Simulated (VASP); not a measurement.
# CaF2 (Fluorite) (Fm-3m) in VASP: further runs

Runs on CaF2 (Fluorite). Level: PBEsol. Tasks: phonons, dielectric tensor.

Program: VASP 6.6.1. These are calculated values, not measurements. Logs are shortened: lines on timing, memory, paths and dates and some standing lists are left out, and cuts for length are marked.

## (1) The crystal as given

Symmetry: Fm-3m, No. 225, cubic system. Conventional cell: a = 5.425 Å, b = 5.425 Å, c = 5.425 Å, α = 90.00°, β = 90.00°, γ = 90.00°. Ca (site symmetry m-3m) is surrounded by 8 F at 2.35 Å. F (site symmetry -43m) has 4 Ca at 2.35 Å as nearest neighbours.

## (2) Phonons, PBEsol

POSCAR reads:

```
CaF2
1.0
    0.0000000000      2.7123156406      2.7123156406
    2.7123156406      0.0000000000      2.7123156406
    2.7123156406      2.7123156406      0.0000000000
  Ca              F
     1     2
Direct
     0.0000000000000000    0.0000000000000000    0.0000000000000000
     0.2500000000000000    0.2500000000000000    0.2500000000000000
     0.7500000000000000    0.7500000000000000    0.7500000000000000
```

INCAR.step1 reads:

```
ALGO = Fast
EDIFF = 1E-8
EDIFFG = -0.002
ENCUT = 600
GGA = PS
IBRION = 2
ISIF = 3
ISMEAR = 0
KPAR = 2
LASPH = T
LCHARG = F
LREAL = F
LWAVE = F
NELM = 80
NSW = 40
PREC = Accurate
SIGMA = 0.03
```

INCAR.step2 reads:

```
ALGO = Fast
EDIFF = 1E-8
ENCUT = 600
GGA = PS
IBRION = 6
ISIF = 2
ISMEAR = 0
KPAR = 2
LASPH = T
LCHARG = F
LREAL = F
LWAVE = F
NELM = 80
NFREE = 2
NSW = 1
POTIM = 0.015
PREC = Accurate
SIGMA = 0.03
```

KPOINTS reads:

```
k-points
0
Gamma
  8 8 8
```

Potentials or basis: VASP PAW PBE potentials, release 64 (Ca_sv, F).

On the command line:

```sh
> cat potpaw_PBE.64/Ca_sv/POTCAR potpaw_PBE.64/F/POTCAR > POTCAR
> cp INCAR.step1 INCAR
> mpirun -np 2 vasp_std > vasp.out
> cp CONTCAR POSCAR
> cp INCAR.step2 INCAR
> mpirun -np 2 vasp_std > vasp.out
```

OUTCAR:

```text
EDIFF = 1E-8
   ENCUT = 600
   GGA = PS
   IBRION = 6
   ISIF = 2
   ISMEAR = 0
   LASPH = T
   LREAL = F
   NELM = 80
   NFREE = 2
   NSW = 1
   POTIM = 0.015
   PREC = Accurate

 ion  position               nearest neighbor table
   1  0.000  0.000  0.000-   3 2.35   3 2.35   3 2.35   2 2.35   3 2.35   2 2.35   2 2.35   2 2.35

   2  0.250  0.250  0.250-   1 2.35   1 2.35   1 2.35   1 2.35
   3  0.750  0.750  0.750-   1 2.35   1 2.35   1 2.35   1 2.35

  LATTYP: Found a face centered cubic cell.
 ALAT       =     5.4251634968

  Lattice vectors:

 A1 = (   0.0000000000,   2.7125817484,   2.7125817484)
 A2 = (   2.7125817484,   0.0000000000,   2.7125817484)
 A3 = (   2.7125817484,   2.7125817484,   0.0000000000)

Analysis of symmetry for initial positions (statically):
=====================================================================
 Subroutine PRICEL returns:
 Original cell was already a primitive cell.

 Routine SETGRP: Setting up the symmetry group for a
 face centered cubic supercell.

 Subroutine GETGRP returns: Found 48 space group operations
 (whereof 48 operations were pure point group operations)
 out of a pool of 48 trial point group operations.

The static configuration has the point symmetry O_h .

Analysis of symmetry for dynamics (positions and initial velocities):
=====================================================================
 Subroutine PRICEL returns:
 Original cell was already a primitive cell.

 Routine SETGRP: Setting up the symmetry group for a
 face centered cubic supercell.

 Subroutine GETGRP returns: Found 48 space group operations
 (whereof 48 operations were pure point group operations)
 out of a pool of 48 trial point group operations.

The dynamic configuration has the point symmetry O_h .

 Subroutine INISYM returns: Found 48 space group operations
 (whereof 48 operations are pure point group operations),
 and found     1 'primitive' translations

----------------------------------------------------------------------------------------

                                     Primitive cell

  volume of cell :      39.9189

  direct lattice vectors                    reciprocal lattice vectors
     0.000000000  2.712581748  2.712581748    -0.184326242  0.184326242  0.184326242
     2.712581748  0.000000000  2.712581748     0.184326242 -0.184326242  0.184326242
     2.712581748  2.712581748  0.000000000     0.184326242  0.184326242 -0.184326242

  length of vectors
     3.836169898  3.836169898  3.836169898     0.319262416  0.319262416  0.319262416

  position of ions in fractional coordinates (direct lattice)
     0.000000000  0.000000000  0.000000000
     0.250000000  0.250000000  0.250000000
     0.750000000  0.750000000  0.750000000

  ion indices of the primitive-cell ions
   primitive index   ion index
                 1           1
                 2           2
                 3           3

----------------------------------------------------------------------------------------

 KPOINTS: k-points

Automatic generation of k-mesh.
 Grid dimensions read from file:
 generate k-points for:    8    8    8

 Generating k-lattice:

  Cartesian coordinates                     Fractional coordinates (reciprocal lattice)
    -0.023040780  0.023040780  0.023040780     0.125000000  0.000000000  0.000000000
     0.023040780 -0.023040780  0.023040780     0.000000000  0.125000000  0.000000000
     0.023040780  0.023040780 -0.023040780     0.000000000  0.000000000  0.125000000

  Length of vectors
     0.039907802  0.039907802  0.039907802

  Shift w.r.t. Gamma in fractional coordinates (k-lattice)
[... 58 lines left out ...]
   ISIF   =      2    stress and relaxation
   ISYM   =      2    0-nonsym 1-usesym 2-fastsym
   POTIM  = 0.0150    time-step for ionic-motion
   TEBEG  =    0.0;   TEEND  =   0.0 temperature during run
   PSTRESS=    0.0 pullay stress
   NELECT =      24.0000    total number of electrons
   NUPDOWN=      -1.0000    fix difference up-down
   EMIN   =  10.00;   EMAX   =-10.00  energy-range for DOS
   EFERMI =   0.00;   METHOD = LEGACY
   ISMEAR =     0;   SIGMA  =   0.03  broadening in eV -4-tet -1-fermi 0-gaus
   EFERMI_NEDOS =   21; number of points for ismear=-14 and -15
   IALGO  =     68    algorithm
   IMIX   =      4    mixing-type and parameters
     AMIX     =   0.40;   BMIX     =  1.00
     AMIX_MAG =   1.60;   BMIX_MAG =  1.00
  volume/ion in A,a.u.               =      13.31        89.80
  Fermi-wavevector in a.u.,A,eV,Ry     =   1.381717  2.611066 25.975449  1.909142
  Thomas-Fermi vector in A             =   2.506475
   LORBIT       =      0    0 simple, 1 ext, 2 COOP (PROOUT), +10 PAW based schemes
   GGA     = PS    functional components
   LHFCALC =     F    Hartree Fock is set to
   AEXX    =    0.0000 exact exchange contribution
   IVDW    =     0    specifies the selected vdW correction
   LEPSILON=     F    determine dielectric tensor
   LRPA    =     F    only Hartree local field effects (RPA)
 finite differences with symmetry
 non-spin polarized calculation
 RMM-DIIS sequential band-by-band and
 Gauss-broadening in eV      SIGMA  =   0.03
  energy-cutoff  :      600.00
  volume of cell :       39.92
 maximum number of plane-waves:      1363
   NGX = 15   NGY = 15   NGZ = 15

--------------------------------------- Ionic step        1  -------------------------------------------

 number of electron      23.9999987 magnetization

 Free energy of the ion-electron system (eV)
  ---------------------------------------------------
  ext. energy  EPLUGINS =         0.00000000
  ---------------------------------------------------
  free energy    TOTEN  =       -17.90472553 eV

  energy without entropy =      -17.90472553  energy(sigma->0) =      -17.90472553

------------------------ aborting loop because EDIFF is reached ----------------------------------------

  FORCE on cell =-STRESS in cart. coord.  units (eV):
  Direction    XX          YY          ZZ          XY          YZ          ZX
  --------------------------------------------------------------------------------------
  -------------------------------------------------------------------------------------
  Total       -0.0001962     -0.0001962     -0.0001962      0.0000000     -0.0000000      0.0000000
  in kB       -0.0078727     -0.0078727     -0.0078727      0.0000000     -0.0000000      0.0000000
  external PRESSURE =      -0.0078727 kB  Pullay stress =       0.0000000 kB
[... 135 lines left out ...]
--------------------------------------- Ionic step        5  -------------------------------------------

 number of electron      23.9999990 magnetization

 Free energy of the ion-electron system (eV)
  ---------------------------------------------------
  ext. energy  EPLUGINS =         0.00000000
  ---------------------------------------------------
  free energy    TOTEN  =       -17.90419563 eV

  energy without entropy =      -17.90419563  energy(sigma->0) =      -17.90419563

 E-fermi :  -0.8277     XC(G=0): -10.0026

 val. band max:       -0.9756293597   @ k =   0.0000   0.5000   0.5000
 cond. band min:       6.2340928840   @ k =   0.0000   0.0000   0.0000
 fundamental gap:      7.2097222437
 Fermi energy:        -0.8277388951

 k-point     1 :       0.0000    0.0000    0.0000
  band No.  band energies     occupation
      1     -36.6903      2.00000
      2     -20.8496      2.00000
      3     -20.0277      2.00000
      4     -17.7153      2.00000
      5     -17.7148      2.00000
      6     -17.7146      2.00000
[... 433 lines left out ...]
      3     -20.6670      2.00000
      4     -17.7910      2.00000
      5     -17.5494      2.00000
      6     -17.2745      2.00000
[... 8 lines left out ...]
     15       8.9523      0.00000
     16       9.4161      0.00000

 [... further k-points ...]

------------------------ aborting loop because EDIFF is reached ----------------------------------------

  FORCE on cell =-STRESS in cart. coord.  units (eV):
  Direction    XX          YY          ZZ          XY          YZ          ZX
  --------------------------------------------------------------------------------------
  -------------------------------------------------------------------------------------
  Total        0.0008347     -0.0006091     -0.0006091      0.0000000      0.0410527      0.0000000
  in kB        0.0335000     -0.0244468     -0.0244468      0.0000000      1.6476844      0.0000000
  external PRESSURE =      -0.0051312 kB  Pullay stress =       0.0000000 kB
[... 18 lines left out ...]
  FREE ENERGIE OF THE ION-ELECTRON SYSTEM (eV)
  ---------------------------------------------------
  free  energy   TOTEN  =       -17.9041956319 eV

  energy  without entropy=      -17.9041956319  energy(sigma->0) =      -17.90419563

 INTERNAL STRAIN TENSORS FROM DISPLACED ATOMS
 ============================================

 INTERNAL STRAIN TENSOR FOR ION    1 for displacements in x,y,z  (eV/Angst):
          X           Y           Z          XY          YZ          ZX
  --------------------------------------------------------------------------------
  x     0.00000     0.00000     0.00000     0.00000     0.00000     0.00000
  y     0.00000     0.00000     0.00000     0.00000     0.00000     0.00000
  z     0.00000     0.00000     0.00000     0.00000     0.00000     0.00000

 INTERNAL STRAIN TENSOR FOR ION    3 for displacements in x,y,z  (eV/Angst):
          X           Y           Z          XY          YZ          ZX
  --------------------------------------------------------------------------------
  x    -0.00000     0.00000     0.00000     0.00000     2.73111     0.00000
  y    -0.00000     0.00000    -0.00000     0.00000     0.00000     2.73111
  z     0.00000     0.00000     0.00000     2.73111     0.00000     0.00000

 Eigenvectors and eigenvalues of the dynamical matrix
 ----------------------------------------------------

   1 f  =    9.600009 THz    60.318638 2PiTHz  320.221843 cm-1    39.702431 meV
             X         Y         Z           dx          dy          dz
      0.000000  0.000000  0.000000    -0.000000   -0.000000    0.000000
      1.356291  1.356291  1.356291     0.702274    0.082534    0.000000
      4.068873  4.068873  4.068873    -0.702274   -0.082534   -0.000000
[... 43 lines left out ...]
   9 f/i=    0.008707 THz     0.054705 2PiTHz    0.290420 cm-1     0.036008 meV
             X         Y         Z           dx          dy          dz
      0.000000  0.000000  0.000000    -0.059152   -0.031556   -0.712530
      1.356291  1.356291  1.356291    -0.040819   -0.021776   -0.491694
      4.068873  4.068873  4.068873    -0.040819   -0.021776   -0.491694

 ELASTIC MODULI CONTR FROM IONIC RELAXATION (kBar)
 Direction    XX          YY          ZZ          XY          YZ          ZX
 --------------------------------------------------------------------------------
 XX          -0.0000      0.0000      0.0000     -0.0000      0.0000      0.0000
 YY           0.0000     -0.0000     -0.0000      0.0000     -0.0000     -0.0000
 ZZ           0.0000     -0.0000     -0.0000     -0.0000     -0.0000      0.0000
 XY          -0.0000      0.0000     -0.0000    -83.5775      0.0000      0.0000
 YZ           0.0000     -0.0000     -0.0000     -0.0000    -83.5775      0.0000
 ZX           0.0000     -0.0000      0.0000      0.0000      0.0000    -83.5775
 --------------------------------------------------------------------------------
```

Run time: 3.6 min. Hardware: 2 MPI ranks of Intel Xeon Platinum 8259CL at 2.50GHz (Skylake/Cascade Lake), shared host; peak memory 0.26 GiB.

What came out:

| Item | Value |
| --- | --- |
| Highest phonon frequency at Γ, LO-TO splitting left out | 320 cm⁻¹ |

Phonon frequencies in cm⁻¹ (negative: imaginary):
```csv
q point,frequencies
"(0.000, 0.000, 0.000)",0 0 0 255 255 255 320 320 320
```

Caveat: the PAW data sets were made with another functional, which shifts forces and pressure a little.

## (3) Dielectric tensor, PBEsol

INCAR reads:

```
ALGO = Fast
EDIFF = 1E-8
ENCUT = 600
GGA = PS
ISIF = 2
ISMEAR = 0
KPAR = 2
LASPH = T
LCHARG = F
LEPSILON = T
LREAL = F
LWAVE = F
NELM = 80
PREC = Accurate
SIGMA = 0.03
```

KPOINTS reads:

```
k-points
0
Monkhorst-Pack
  14 14 14
```

POSCAR reads:

```
CaF2                                    
1.0
    0.0000000000      2.7125817484      2.7125817484
    2.7125817484      0.0000000000      2.7125817484
    2.7125817484      2.7125817484     -0.0000000000
  Ca              F             
     1     2
Direct
     1.0000000000000000    1.0000000000000000    0.0000000000000000
     0.2500000000000000    0.2500000000000000    0.2500000000000000
     0.7500000000000000    0.7500000000000000    0.7500000000000000
```

Potentials or basis: VASP PAW PBE potentials, release 64 (Ca_sv, F).

On the command line:

```sh
> cat potpaw_PBE.64/Ca_sv/POTCAR potpaw_PBE.64/F/POTCAR > POTCAR
> mpirun -np 2 vasp_std > vasp.out
```

OUTCAR:

```text
EDIFF = 1E-8
   ENCUT = 600
   GGA = PS
   ISIF = 2
   ISMEAR = 0
   LASPH = T
   LEPSILON = T
   LREAL = F
   NELM = 80
   PREC = Accurate

 ion  position               nearest neighbor table
   1  0.000  0.000  0.000-   3 2.35   3 2.35   3 2.35   2 2.35   3 2.35   2 2.35   2 2.35   2 2.35

   2  0.250  0.250  0.250-   1 2.35   1 2.35   1 2.35   1 2.35
   3  0.750  0.750  0.750-   1 2.35   1 2.35   1 2.35   1 2.35

  LATTYP: Found a face centered cubic cell.
 ALAT       =     5.4251634968

  Lattice vectors:

 A1 = (   0.0000000000,   2.7125817484,   2.7125817484)
 A2 = (   2.7125817484,   0.0000000000,   2.7125817484)
 A3 = (   2.7125817484,   2.7125817484,   0.0000000000)

[... 710 lines left out ...]
     0.00000 -0.00000 -0.00006

 MACROSCOPIC STATIC DIELECTRIC TENSOR (including local field effects in DFT)
 ------------------------------------------------------
           2.313270     0.000000    -0.000000
          -0.000000     2.313270     0.000000
          -0.000000     0.000000     2.313270
 ------------------------------------------------------

 PIEZOELECTRIC TENSOR (including local field effects)  for field in x, y, z        (e  Angst)
          XX          YY          ZZ          XY          YZ          ZX
  --------------------------------------------------------------------------------
  x     0.00000     0.00000     0.00000     0.00000     0.00000     0.00000
  y     0.00000     0.00000     0.00000     0.00000     0.00000     0.00000
  z     0.00000     0.00000     0.00000     0.00000     0.00000     0.00000

 PIEZOELECTRIC TENSOR (including local field effects)  for field in x, y, z        (C/m^2)
          XX          YY          ZZ          XY          YZ          ZX
  --------------------------------------------------------------------------------
  x     0.00000     0.00000     0.00000     0.00000     0.00000     0.00000
  y     0.00000     0.00000     0.00000     0.00000     0.00000     0.00000
  z     0.00000     0.00000     0.00000     0.00000     0.00000     0.00000

 BORN EFFECTIVE CHARGES (including local field effects) (in |e|, cummulative output)
 ---------------------------------------------------------------------------------
 ion    1
    1     2.37104     0.00000     0.00000
    2     0.00000     2.37104     0.00000
    3     0.00000     0.00000     2.37104
 ion    2
    1    -1.18552     0.00000     0.00000
    2     0.00000    -1.18552     0.00000
    3     0.00000     0.00000    -1.18552
 ion    3
    1    -1.18552     0.00000     0.00000
    2     0.00000    -1.18552     0.00000
    3     0.00000     0.00000    -1.18552
```

OSZICAR:

```text
N       E                     dE             d eps       ncg     rms          rms(c)
DAV:   1     0.237683504904E+03    0.23768E+03   -0.15130E+04  8960   0.171E+03
DAV:   2    -0.869470918409E+01   -0.24638E+03   -0.24156E+03 11416   0.411E+02
DAV:   3    -0.186266960775E+02   -0.99320E+01   -0.99232E+01 10440   0.935E+01
[... 12 lines left out ...]
RMM:  13    -0.157086703924E+00    0.14900E-05   -0.11601E-06 60267   0.843E-04    0.127E-04
RMM:  14    -0.157086931019E+00   -0.22709E-06   -0.56238E-07 59709   0.367E-04    0.130E-04
RMM:  15    -0.157087138875E+00   -0.20786E-06   -0.31013E-07 49850   0.221E-04    0.740E-05
RMM:  16    -0.157087364603E+00   -0.22573E-06   -0.14410E-07 42908   0.126E-04    0.287E-05
RMM:  17    -0.157087433571E+00   -0.68968E-07   -0.65856E-08 31675   0.727E-05    0.131E-05
RMM:  18    -0.157087461220E+00   -0.27648E-07   -0.25712E-08 28029   0.632E-05    0.443E-06
```

Run time: 40 min. Hardware: 2 MPI ranks of Intel Xeon Platinum 8259CL at 2.50GHz (Skylake/Cascade Lake), shared host; peak memory 1.3 GiB.

What came out:

```
Electronic dielectric tensor (diagonal) : 2.31
Born charges (mean of the diagonal)     : Ca +2.37; F -1.19 e
```

Electronic dielectric tensor:
```
2.31 0.00 0.00
0.00 2.31 0.00
0.00 0.00 2.31
```

Born effective charge tensors (e):
atom 1, Ca
```
2.37 0.00 0.00
0.00 2.37 0.00
0.00 0.00 2.37
```
atom 2, F
```
-1.19  0.00  0.00
 0.00 -1.19  0.00
 0.00  0.00 -1.19
```
atom 3, F
```
-1.19  0.00  0.00
 0.00 -1.19  0.00
 0.00  0.00 -1.19
```

Caveat: the PAW data sets were made with another functional, which shifts forces and pressure a little.

[end of part 1 of 3]
